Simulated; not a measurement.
Cu2S, 3 atoms in the cell. The structure is cubic, space group Fm-3m (No. 225). Conventional cell: a = 5.553 Å, b = 5.553 Å, c = 5.553 Å, α = 90.00°, β = 90.00°, γ = 90.00°. Cu (site symmetry -43m) has 4 S at 2.40 Å as nearest neighbours. Around S (site symmetry m-3m) lie 8 Cu at 2.40 Å. The cell comes from a database or a generator and needn't be the stable form of this composition.

- Program: an electronic-structure code
- Task: single point
- Functional: HSE06 form with a typed share of exact exchange
- Potentials or basis: built-in PAW
- Cutoff: 420 eV (not typed: the program's choice for these potentials)
- k mesh: 4 × 4 × 4
- Occupations: fermi-dirac, width 0.05 eV
- Spin: no spin polarisation
- Screening (1/Å): 0.2
- Share of exact exchange: 0.5

Potentials or basis: built-in PAW.

The run is started by

```console
$ dft run input.yaml --threads 2 --pin off --max-ram 5632MiB --backend cpu --events-out ev --progress --plain --runs-dir out
```

Hardware: 2 threads of Intel(R) Xeon(R) 6975P-C (Granite Rapids), with other jobs on the host.

**Question.** Estimate the wall time of this run.

**Answer.** It took 7.1 s on 2 threads of Intel(R) Xeon(R) 6975P-C (Granite Rapids), with other jobs on the host, peak memory 0.71 GiB. Counts: scf iterations 25, plane waves 869, k points 8, bands 27.
